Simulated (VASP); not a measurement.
AlAs: single point with PBE

The system is AlAs.

```
CELL_PARAMETERS angstrom
3.78490 0.00000 0.00000
-1.89245 3.27782 0.00000
0.00000 0.00000 5.99550
ATOMIC_POSITIONS crystal
As 0.33333 0.66667 0.25000
As 0.66667 0.33333 0.75000
Al 0.00000 0.00000 0.00000
Al 0.00000 0.00000 0.50000
```

Measurements of this composition are mostly on another form, of space group No. 216.

```yaml
Program: VASP 6.6.1
Task: single point
Functional: PBE
Potentials_or_basis: VASP PAW PBE potentials, release 64 (As, Al)
Cutoff: 520 eV
k_mesh: 8 × 8 × 5
Occupations: fermi-dirac, width 0.05 eV
Spin: no spin polarisation
Further_INCAR_settings: ALGO = Normal; EDIFF = 1e-07; NBANDS = 16
```

```json
{
 "Pressure": "0.0 GPa",
 "Band gap on the k mesh": "none (metal or under the smearing width)"
}
```

Stress tensor (GPa, compression positive):
```
-0.13  0.00  0.00
 0.00 -0.13  0.00
 0.00  0.00  0.30
```

Levels at points of the mesh, in eV from the Fermi level:
```csv
k point,band 6,band 7,band 8,band 9,band 10,band 11
"(0.00, 0.00, 0.00)",-0.34,-0.34,0.65,1.02,2.18,5.04
"(0.50, 0.00, 0.00)",-3.46,-2.78,-0.37,1.17,1.71,2.70
```

Wall time 27 s on 1 thread of Intel(R) Xeon(R) Platinum 8259CL CPU @ 2.50GHz (Skylake/Cascade Lake) (shared host), peak memory 0.19 GiB.
